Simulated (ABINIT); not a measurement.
# SnO2 (Fm-3m) in ABINIT: further runs

One crystal, SnO2, is run at these levels: LDA, PBEsol; tasks: equation of state.

Program: ABINIT 10.8.3 (patched build). These are calculated values, not measurements. Logs are shortened: lines on timing, memory, paths and dates and some standing lists are left out, and cuts for length are marked. The log counts tension as positive stress, the text compression.

## 1. The crystal as given

The structure is cubic, space group Fm-3m (No. 225). Conventional cell: a = 5.148 Å, b = 5.148 Å, c = 5.148 Å, α = 90.00°, β = 90.00°, γ = 90.00°. Around Sn (site symmetry m-3m) lie 8 O at 2.23 Å. Around O (site symmetry -43m) lie 4 Sn at 2.23 Å.

Measurements of this composition are mostly on another form, of space group No. 136.

## 2. Equation of state, LDA

Contents of run.abi:

```
ndtset 7
getwfk -1
scalecart1 3*0.9795861087
scalecart2 3*0.9864848297
scalecart3 3*0.9932883884
scalecart4 3*1.0000000000
scalecart5 3*1.0066227096
scalecart6 3*1.0131594038
scalecart7 3*1.0196128224

pp_dirpath "./"
pseudos "Sn.LDA_PW-JTH.xml, O.LDA_PW-JTH.xml"

acell 3*1.0 Angstrom
rprim
     0.0000000000     2.5741500000     2.5741500000
     2.5741500000     0.0000000000     2.5741500000
     2.5741500000     2.5741500000     0.0000000000
ntypat 2
znucl 50 8
natom 3
typat 1 2 2
xred
     0.0000000000     0.0000000000     0.0000000000
     0.7500000000     0.7500000000     0.7500000000
     0.2500000000     0.2500000000     0.2500000000

ecut 23.0
pawecutdg 45.0

kptopt 1
ngkpt 9 9 9
nshiftk 1
shiftk 0.0 0.0 0.0

ixc 7

nband 17
occopt 3
tsmear 0.00183747

nstep 100
tolvrs 1.0e-9

iomode 3
prtwf 1
prtden 0
prteig 0
prtebands 0
```

Potentials or basis: JTH PAW LDA v2.0.

Command:

```sh
$ abinit run.abi > log 2>&1
```

run.abo:

```text
.Version 10.8.3 of ABINIT
 DATASET    1 : space group Fm -3 m (#225); Bravais cF (face-center cubic)
================================================================================
 Values of the parameters that define the memory need for DATASET  1.
     intxc =       0    ionmov =       0      iscf =      17    lmnmax =      18
     lnmax =       6     mgfft =      30  mpssoang =       3    mqgrid =    3001
     natom =       3  nloc_mem =       2    nspden =       1   nspinor =       1
    nsppol =       1      nsym =      48    n1xccc =       1    ntypat =       2
    occopt =       3   xclevel =       1
       mpw =        1155          nfft =       27000          nkpt =          35
 PAW method is used; the additional fine FFT grid is defined by:
   mgfftf=        45    nfftf =     91125
================================================================================
================================================================================
[... 71 lines left out ...]
 DATASET    7 : space group Fm -3 m (#225); Bravais cF (face-center cubic)
================================================================================
 Values of the parameters that define the memory need for DATASET  7.
     intxc =       0    ionmov =       0      iscf =      17    lmnmax =      18
     lnmax =       6     mgfft =      32  mpssoang =       3    mqgrid =    3001
     natom =       3  nloc_mem =       2    nspden =       1   nspinor =       1
    nsppol =       1      nsym =      48    n1xccc =       1    ntypat =       2
    occopt =       3   xclevel =       1
       mpw =        1300          nfft =       32768          nkpt =          35
 PAW method is used; the additional fine FFT grid is defined by:
   mgfftf=        45    nfftf =     91125
================================================================================
================================================================================

--------------------------------------------------------------------------------
------------- Echo of variables that govern the present computation ------------
--------------------------------------------------------------------------------
 -outvars: echo values of preprocessed input variables --------
            acell      1.8897261259E+00  1.8897261259E+00  1.8897261259E+00 Bohr
              amu      1.18710000E+02  1.59994000E+01
             ecut      2.30000000E+01 Hartree
           getwfk          -1
              ixc           7
           jdtset        1    2    3    4    5    6    7
         kptrlatt        9    0    0      0    9    0      0    0    9
          kptrlen1     6.06502846E+01
          kptrlen2     6.10774133E+01
          kptrlen3     6.14986502E+01
          kptrlen4     6.19141942E+01
          kptrlen5     6.23242339E+01
          kptrlen6     6.27289481E+01
          kptrlen7     6.31285063E+01
            natom           3
            nband          17
           ndtset           7
            ngfft1         30      30      30
[... 136 lines left out ...]

--- Pseudopotential description ------------------------------------------------
- pspini: atom type   1  psp file is ./Sn.LDA_PW-JTH.xml
 Pseudopotential format is: paw10
 basis_size (lnmax)=  6 (lmn_size= 18), orbitals=   0   0   1   1   2   2
 Spheres core radius: rc_sph= 2.51086398
 Shapefunction is BESSEL type: shapef(r,l)=aa(1,l)*jl(q(1,l)*r)+aa(2,l)*jl(q(2,l)*r)
 Radius for shape functions =  1.40702157
 Compensation charge density is not taken into account in XC energy/potential

- pspini: atom type   2  psp file is ./O.LDA_PW-JTH.xml
 Pseudopotential format is: paw10
 basis_size (lnmax)=  4 (lmn_size=  8), orbitals=   0   0   1   1
 Spheres core radius: rc_sph= 1.41465230
 Shapefunction is SIN type: shapef(r)=[sin(pi*r/rshp)/(pi*r/rshp)]**2
 Radius for shape functions =  1.20231231
 Compensation charge density is not taken into account in XC energy/potential

   8.77737183E+02                                ecore*ucvol(ha*bohr**3)
--------------------------------------------------------------------------------

================================================================================

--- !BeginCycle
iteration_state: {dtset: 1, }
solver: {iscf: 17, nstep: 100, nline: 4, wfoptalg: 10, }
tolerances: {tolvrs: 1.00E-09, }
...
[... 1309 lines left out ...]
-Cartesian components of stress tensor (GPa)         [Pressure= -2.1069E+01 GPa]
- sigma(1 1)=  2.10692260E+01  sigma(3 2)=  0.00000000E+00
- sigma(2 2)=  2.10692260E+01  sigma(3 1)=  0.00000000E+00
- sigma(3 3)=  2.10692260E+01  sigma(2 1)=  0.00000000E+00

== END DATASET(S) ==============================================================
================================================================================

 -outvars: echo values of variables after computation  --------
            acell      1.8897261259E+00  1.8897261259E+00  1.8897261259E+00 Bohr
           etotal1    -1.0217480589E+02
           etotal2    -1.0217428242E+02
           etotal3    -1.0217312327E+02
           etotal4    -1.0217139122E+02
           etotal5    -1.0216915368E+02
           etotal6    -1.0216646661E+02
           etotal7    -1.0216338940E+02
            fcart1     2.2073125607E-31  7.3577085357E-32 -8.0934793893E-31
                       2.2073125607E-31  7.3577085357E-32 -8.0934793893E-31
                      -4.4146251214E-31 -1.4715417071E-31  1.6186958779E-30
            fcart2    -2.3745326622E-31  2.3745326622E-31 -9.1328179315E-32
                       3.6531271726E-32 -3.6531271726E-32 -3.6531271726E-32
                       2.0092199449E-31 -2.0092199449E-31  1.2785945104E-31
            fcart3    -4.7165364586E-31 -3.6281049681E-32  4.7165364586E-31
                       5.0793469554E-31 -1.4512419872E-31 -5.0793469554E-31
                      -3.6281049681E-32  1.8140524841E-31  3.6281049681E-32
            fcart4     9.0093863418E-32  5.4056318051E-32 -2.3424404489E-31
[... 52 lines left out ...]
           xangst3     0.0000000000E+00  0.0000000000E+00  0.0000000000E+00
                       3.8353099575E+00  3.8353099575E+00  3.8353099575E+00
                       1.2784366525E+00  1.2784366525E+00  1.2784366525E+00
           xangst4     0.0000000000E+00  0.0000000000E+00  0.0000000000E+00
                       3.8612250000E+00  3.8612250000E+00  3.8612250000E+00
                       1.2870750000E+00  1.2870750000E+00  1.2870750000E+00
           xangst5     0.0000000000E+00  0.0000000000E+00  0.0000000000E+00
                       3.8867967719E+00  3.8867967719E+00  3.8867967719E+00
                       1.2955989240E+00  1.2955989240E+00  1.2955989240E+00
           xangst6     0.0000000000E+00  0.0000000000E+00  0.0000000000E+00
                       3.9120364189E+00  3.9120364189E+00  3.9120364189E+00
                       1.3040121396E+00  1.3040121396E+00  1.3040121396E+00
           xangst7     0.0000000000E+00  0.0000000000E+00  0.0000000000E+00
                       3.9369545202E+00  3.9369545202E+00  3.9369545202E+00
                       1.3123181734E+00  1.3123181734E+00  1.3123181734E+00
             xred      0.0000000000E+00  0.0000000000E+00  0.0000000000E+00
                       7.5000000000E-01  7.5000000000E-01  7.5000000000E-01
                       2.5000000000E-01  2.5000000000E-01  2.5000000000E-01
 Calculation completed.
```

Wall time 2 min (1 thread of Arm Neoverse V2, shared host); peak memory 0.13 GiB.

Results:

```
Equilibrium volume : 10.64 Å³/atom (rough: see the caveat)
Bulk modulus       : 222 GPa (rough)
```

Energy against volume, from the lowest point:
```csv
volume (Å³/atom),energy (meV/atom)
10.689,0.00
10.916,4.75
11.144,15.26
11.371,30.97
11.599,51.27
11.826,75.64
12.054,103.55
```

Caveat: pressures at fixed basis lie under the slope of the energies; the minimum lies near or beyond the end of the volumes run.

## 3. Equation of state, PBEsol

Changes to run.abi since step 2:

```diff
@@ -11,3 +11,3 @@
 pp_dirpath "./"
-pseudos "Sn.LDA_PW-JTH.xml, O.LDA_PW-JTH.xml"
+pseudos "Sn.GGA_PBE-JTH.xml, O.GGA_PBE-JTH.xml"
 
@@ -29,2 +29,3 @@
 pawecutdg 45.0
+pawxcdev 0
 
@@ -35,3 +36,3 @@
 
-ixc 7
+ixc -116133
```

Potentials or basis: JTH PAW PBE v2.0.

Command:

```sh
$ abinit run.abi > log 2>&1
```

Wall time 2.8 min (1 thread of Arm Neoverse V2, shared host); peak memory 0.16 GiB.

The run converged. Its results:

| Property | Result |
| --- | --- |
| Equilibrium volume | 10.92 Å³/atom |
| Bulk modulus | 206 GPa |
| Pressure derivative of the bulk modulus | 4.6 |

Energy against volume, from the lowest point:
```tsv
volume (Å³/atom)	energy (meV/atom)
10.689	3.38
10.916	0.00
11.144	2.69
11.371	10.86
11.599	23.89
11.826	41.24
12.054	62.39
```

Caveat: pressures at fixed basis lie under the slope of the energies; the PAW data sets were made with another functional, which shifts forces and pressure a little.

## 4. The reference run

An earlier run on the cell as given: functional PBE; potentials or basis JTH PAW PBE v2.0; cutoff 626 eV; k mesh 9 × 9 × 9; occupations fermi-dirac, width 0.05 eV; no spin polarisation.

* Pressure: -1.3 GPa
* Band gap on the k mesh: none (metal or under the smearing width)
* Valence electrons inside the program's atomic spheres: Sn 11.83; O 4.57
